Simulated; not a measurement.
**Stress against strain in Ga**

```yaml
crystal:
  lattice:
    - [1.38300, -4.02650, 0.00000]
    - [1.38300, 4.02650, 0.00000]
    - [-0.11745, 0.00000, 3.32993]
  atoms:
    - { symbol: Ga, position: [0.86900, 0.13100, 0.25000] }
    - { symbol: Ga, position: [0.13100, 0.86900, 0.75000] }
```

Atoms are numbered in the order listed.

The structure is an experimental refinement, used without relaxation.

All numbers below come from an electronic-structure code, DFT, PBEsol, all-electron LAPW, scalar-relativistic.

The runs use a Γ-centred 14×14×11 k mesh, Fermi–Dirac smearing of 0.03 eV, basis error target 0.5 meV/atom, no spin polarisation.

The strain is applied along the Cartesian axes of the cell as listed (the other components stay zero). Fractional coordinates are held (clamped ions).

σ is the change of stress from the unstrained cell, whose pressure is -1.85 GPa (positive in compression); in σ tension is positive, so slopes are stress–strain coefficients at that pressure. In a metal the k mesh adds noise.

Only quantities that a quadratic follows smoothly over the whole series are listed; rougher ones are left out.

```tsv
εzz	σzz (GPa)	σxx (GPa)
-0.0300	-2.36	-1.59
-0.0200	-1.44	-1.11
-0.0100	-0.63	-0.62
0.0000	0.00	0.00
0.0200	1.63	0.69
0.0300	2.06	1.17
```

Problem. Fit the series and read off the stiffness at zero strain.

Solution. Least-squares fits y = p0 + p1 x + p2 x² to the rows give σzz (GPa): p1 = 74.5, p2 = -250; σxx (GPa): p1 = 45.9, p2 = -150. So C33 = 75 GPa and C13 = 46 GPa, for these axes.

Problem. One run, at εzz = 0.0100, is withheld. Predict its row.

Solution. The fits give 0.83, 0.34; the run gave 0.83, 0.37.

Timing: 7 timed runs behind this (inputs of 2 atoms) took 1.7 to 2.4 min of wall time each (median 1.8 min), on one thread of Arm Neoverse V2. Launch command: `dft run input.yaml --threads 1 --pin off --max-ram 3072MiB --backend cpu --events-out ev --progress --plain --runs-dir out`. The hosts were shared with other jobs. The program was a development build.
